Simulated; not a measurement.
Zr2Au:

```
Au Zr
1.0
    -1.63600    1.63600    5.75000
     1.63600   -1.63600    5.75000
     1.63600    1.63600   -5.75000
Au Zr
1 2
Direct
  0.00000 0.00000 0.00000
  0.66000 0.66000 0.00000
  0.34000 0.34000 0.00000
```

Base run:

```yaml
Program: an electronic-structure code
Functional: PBE
Potentials_or_basis: built-in PAW
Cutoff: "420 eV (not typed: the program's choice for these potentials)"
k_mesh: 11 × 11 × 11
Occupations: gaussian, width 0.05 eV
Spin: no spin polarisation
```

Its results: band gap on the k mesh none (metal or under the smearing width); pressure 5.0 GPa; largest force 0.101 eV/Å.

Q: The run is repeated on the same cell with these changes: functional from PBE to LDA. What comes out?

A: Band gap on the k mesh none (metal or under the smearing width); pressure -3.5 GPa; largest force 0.068 eV/Å.

LDA binds more tightly than PBE, so the same cell stands under less pressure.

Caveats: the PAW data sets come from PBE, with cores solved anew for the run's functional, which leaves a small shift of forces and pressure (some runs).

Wall-clock times with 3 atoms in the input: PBE single point, 3.9 s; LDA single point, 4.3 s. They ran on 2 threads of Arm Neoverse V2. This isn't a like-for-like benchmark. The hosts were shared, and the program was a development build.
